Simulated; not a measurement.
These are results of DFT PBE, scalar-relativistic, plane waves, PAW, and for the lanthanide a 4f-in-core norm-conserving potential, in the program, not measurements. All cells share a 660 eV cutoff and Γ-centred k meshes spaced at most about 0.3 Å⁻¹ (about 0.25 or finer for metals, 2π included). No spin polarisation.

Formation energies are uncorrected and count from the elements' standard states at the same level.

All energies are static (0 K, no zero-point motion). The k mesh leaves some 4 meV/atom of noise in the energy of each metallic cell.

Other known phases may be missing.

A binary system X–Z gave these lowest structures (from databases or invented), with X the less electronegative element:

```csv
x(Z),space group,V (Å³/atom),ΔE_f (eV/atom),gap on mesh (eV)
0.500,Pm-3m (No. 221),29.8,-0.12,0.00
0.667,Fd-3m (No. 227),27.5,-0.11,0.00
0.750,Fm-3m (No. 225),25.7,-0.13,0.00
0.923,I4/mmm (No. 139),24.2,-0.05,0.00
```

Q: X is a lanthanide and Z is an s-block element of period 3. Which are they?

A: X = Pr, Z = Mg. The deepest point is PrMg3 (Fm-3m, 25.7 Å³/atom, -0.13 eV/atom). Other pairs may give like rows; this one was computed.

Some candidate types were left out of the draw beforehand, so a known form may be missing.

The lanthanide is trivalent by construction, without f bands, f moments or other valences. The reference runs of the other elements, and any phases without the lanthanide, used 420 eV, which shifts energies against them by under 10 meV/atom. The lanthanide's reference is the lowest of its hcp, dhcp and fcc cells.
